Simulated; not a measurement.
This input for TaAs₂ was spoiled on purpose:

```yaml
crystal:
  lattice:
    - [4.7182521886, -1.7096050125, 0.0068450756]
    - [4.7182521886, 1.7096050125, 0.0068450756]
    - [-3.8932136546, 0.0, 6.8021878366]
  atoms:
    - { symbol: As, position: [0.1404083363, 0.1404083363, 0.527600599] }
    - { symbol: As, position: [0.8595916637, 0.8595916637, 0.472399401] }
    - { symbol: As, position: [0.5945549274, 0.5945549274, 0.8926592502] }
    - { symbol: As, position: [0.4054450726, 0.4054450726, 0.1073407498] }
    - { symbol: Ta, position: [0.8430996861, 0.8430996861, 0.8045890323] }
    - { symbol: Ta, position: [0.1569003139, 0.1569003139, 0.1954109677] }
basis:
  ecutwfc: 420
  ecutrho_ratio: 4
kpoints:
  mp_grid: { grid: [0, 10, 4] }
hamiltonian:
  xc: pbe
scf:
  occupations: { method: gaussian, width: 0.05 }
  max_iter: 100
output:
  forces: true
  stress: true
```

Launched as:
```sh
dft run input.yaml --threads 4 --pin off --max-ram 7168MiB --backend cpu --events-out ev --progress --plain --runs-dir out
```

What is wrong with it?

A k-mesh with a zero. Against the sound input: kpoints.mp_grid.grid: [10, 10, 4] → [0, 10, 4] (the cap on iterations is only a precaution).

What the program printed:

```
Error: invalid value for `kpoints.mp_grid.grid`: each dimension must be in 1..=255
```

The input was refused before any iteration. It ran for 0.04 s on 4 threads of Arm Neoverse V2, with other jobs on the host, peak memory 0.077 GiB. The run before the change (PBE, 420 eV, 10×10×4 mesh) gave:

| run | P (GPa) | gap on the mesh (eV) | cell moment (μB) | largest force component (eV/Å) |
| --- | --- | --- | --- | --- |
| sound | 0.0 | metal | – | 0.001 |

The chain of runs began from a structure of the Materials Project database, expanded in volume; all values here are this work's own. Such entries can be computed or ordered models and not known phases.
